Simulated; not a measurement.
# ScF3: squeezing one contact

An exercise on one series of results from a longer session: the logs are not shown, and one member is left open.

Program: an electronic-structure code. Level of theory: DFT PBE, with the methods named in each step. These are calculated values, not measurements.

## The starting structure

Symmetry: Pm-3m, No. 221, cubic system. The conventional cell has a = 4.012 Å, b = 4.012 Å, c = 4.012 Å, α = 90.00°, β = 90.00°, γ = 90.00°. Sc (site symmetry m-3m) is surrounded by 6 F at 2.01 Å. F (site symmetry 4/mmm) has 2 Sc at 2.01 Å in its first shell of neighbours.

Coordinates:

```cif
data_structure
_symmetry_space_group_name_H-M 'Pm-3m'
_symmetry_Int_Tables_number 221
_cell_length_a 4.0125
_cell_length_b 4.0125
_cell_length_c 4.0125
_cell_angle_alpha 90.000
_cell_angle_beta 90.000
_cell_angle_gamma 90.000
_cell_volume 64.60
loop_
_atom_site_label
_atom_site_type_symbol
_atom_site_symmetry_multiplicity
_atom_site_Wyckoff_symbol
_atom_site_fract_x
_atom_site_fract_y
_atom_site_fract_z
_atom_site_occupancy
Sc1 Sc 1 a 0.00000 0.00000 0.00000 1
F1 F 3 d 0.50000 0.00000 0.00000 1
```

The file gives the conventional cell by its symmetry; the runs use the cell typed in the input.

Atoms are numbered in the order of the input: Sc1, F2, F3, F4.

The first run:

File input.yaml:

```yaml
crystal:
  lattice:
    - [4.01245, 0.0, 0.0]
    - [0.0, 4.01245, 0.0]
    - [0.0, 0.0, 4.01245]
  atoms:
    - { symbol: Sc, position: [0.0, 0.0, 0.0] }
    - { symbol: F, position: [0.5, 0.0, 0.0] }
    - { symbol: F, position: [0.0, 0.5, 0.0] }
    - { symbol: F, position: [0.0, 0.0, 0.5] }
kpoints:
  mp_grid: { grid: [5, 5, 5] }
scf:
  occupations: { method: fermi_dirac, width: 0.03 }
hamiltonian:
  xc: pbe
  pseudopotentials: { kind: paw }
output:
  forces: true
  stress: true
  eigenvalues: true
  populations: true
```

The run is started by

```bash
dft run input.yaml --threads 1 --pin off --max-ram 3072MiB --backend cpu --events-out ev --progress --plain --runs-dir out
```

Among the steps run: Shortest bond scaled by 1, PAW; Shortest bond scaled by 1.12, PAW; Shortest bond scaled by 0.95, PAW; Shortest bond scaled by 0.9, PAW; Shortest bond scaled by 0.85, PAW; Shortest bond scaled by 0.85, PAW (level accurate).

One of the session's tables, all rows but one given; the rest of the session is left out.

| method | length (Å) | F from the given length (eV/cell) | pressure (GPa) | gap on the k mesh (eV) | largest force (eV/Å) |
| --- | --- | --- | --- | --- | --- |
| PAW | 1.705 | 0.640 | 10.87 | 6.65 | 5.774 |
| PAW | 1.806 | ? | ? | ? | ? |
| PAW | 1.906 | 0.052 | 4.40 | 6.45 | 1.173 |
| PAW | 2.006 | 0.000 | 3.66 | 6.40 | 0.000 |
| PAW | 2.247 | 0.365 | 8.13 | 6.57 | 3.870 |
| PAW (level accurate) | 1.705 | – | 10.86 | 6.65 | 5.761 |

Q: Estimate the row for PAW, 1.806 from the others.

The run gave: F from the given length (eV/cell): 0.237; pressure (GPa): 6.71; gap on the k mesh (eV): 6.53; largest force (eV/Å): 2.894.

Run times: 6 timed runs behind this (inputs of 4 atoms) took 1.2 to 11 s of wall time each (median 3.1 s), on one thread of Arm Neoverse V1. The hosts were shared with other jobs. The program was a development build.
